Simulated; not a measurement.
Br on a F site in ZnF₂

Level of theory: DFT PBE, scalar-relativistic, plane waves, PAW. (420 eV cutoff, 2×2×2 k-mesh, shifted by half a step, Gaussian smearing of 0.01 eV, collinear spin in charge +1, -1 alone)

Host crystal, relaxed:

```yaml
crystal:
  lattice:
    - [4.79987, 0.00000, 0.00000]
    - [0.00000, 4.79987, 0.00000]
    - [0.00000, 0.00000, 3.17548]
  atoms:
    - { symbol: Zn, position: [0.50000, 0.50000, 0.50000] }
    - { symbol: Zn, position: [0.00000, 0.00000, 0.00000] }
    - { symbol: F, position: [0.69562, 0.69562, 0.00000] }
    - { symbol: F, position: [0.80438, 0.19562, 0.50000] }
    - { symbol: F, position: [0.30438, 0.30438, 0.00000] }
    - { symbol: F, position: [0.19562, 0.80438, 0.50000] }
```

Supercell of 48 atoms, rows in host cell vectors: -1 1 2; 1 1 -2; -1 -1 -2. Atoms relax at the host's cell, keeping the symmetry that the supercell leaves at the site. The cell is small, so energies carry finite-size errors of tenths of an eV. The host's Kohn–Sham gap is 3.52 eV.

Defect: Br on a F site at (0.696, 0.696, 0.000) of the host cell, charge +1.

Problem. Give the relaxed supercell.

Solution.
```
CELL_PARAMETERS angstrom
-4.79987 4.79987 6.35095
4.79987 4.79987 -6.35095
-4.79987 -4.79987 -6.35095
ATOMIC_POSITIONS crystal
Zn 0.50000 0.34270 0.38379
Zn 0.50000 0.13646 0.11477
Zn 0.00265 0.87541 0.37693
Zn 0.99735 0.62307 0.12459
Zn 0.99735 0.37276 0.87428
Zn 0.00265 0.12572 0.62724
Zn 0.50000 0.88523 0.86354
Zn 0.50000 0.61621 0.65730
Zn 0.00253 0.74944 0.75308
Zn 0.00000 0.49819 0.50181
Zn 0.50000 0.24910 0.75090
Zn 0.50000 0.99382 0.50158
Zn 0.50000 0.77907 0.22093
Zn 0.50000 0.49842 0.00618
Zn 0.99747 0.24692 0.25056
Zn 0.00000 0.99819 0.00181
Br 0.50000 0.60249 0.39751
F 0.50000 0.34894 0.15545
F 0.00199 0.09785 0.40414
F 0.00000 0.84635 0.15365
F 0.99801 0.59586 0.90215
F 0.00000 0.34635 0.65365
F 0.50000 0.10374 0.89626
F 0.50000 0.84455 0.65106
F 0.19570 0.21218 0.22802
F 0.19602 0.97526 0.97075
F 0.69648 0.73309 0.21694
F 0.69382 0.47402 0.97378
F 0.69382 0.22005 0.71981
F 0.69648 0.97954 0.46338
F 0.19602 0.72527 0.72076
F 0.19570 0.46768 0.48352
F 0.50000 0.39567 0.60433
F 0.50000 0.13762 0.34117
F 0.99476 0.89788 0.59688
F 0.00000 0.65094 0.34906
F 0.00524 0.40312 0.10212
F 0.00000 0.15094 0.84906
F 0.50000 0.91802 0.08198
F 0.50000 0.65883 0.86238
F 0.80430 0.51648 0.53232
F 0.80398 0.27924 0.27473
F 0.30618 0.02622 0.52598
F 0.30352 0.78306 0.26691
F 0.30352 0.53662 0.02046
F 0.30618 0.28019 0.77995
F 0.80398 0.02925 0.02474
F 0.80430 0.77198 0.78782
```
Around the defect: 1 Zn at 2.40 Å, 2 Zn at 2.41 Å, 1 F at 2.81 Å, 4 F at 2.95 Å. The run ended with a moment of 1.00 μB, which may not be the ground spin state.

Wall-clock times with 48 atoms in the input, where recorded: PBE single point, 8.9 s; PBE relaxation (3 runs), 2.7 to 6.3 min each. They ran on 4 threads of Arm Neoverse V2. Launch command: `dft run input.yaml --threads 4 --pin off --max-ram 6144MiB --backend cpu --events-out ev --progress --plain --runs-dir out`. The times give a sense of scale, and aren't a controlled comparison. The machines were shared, so the times are rough. The program was a development build.
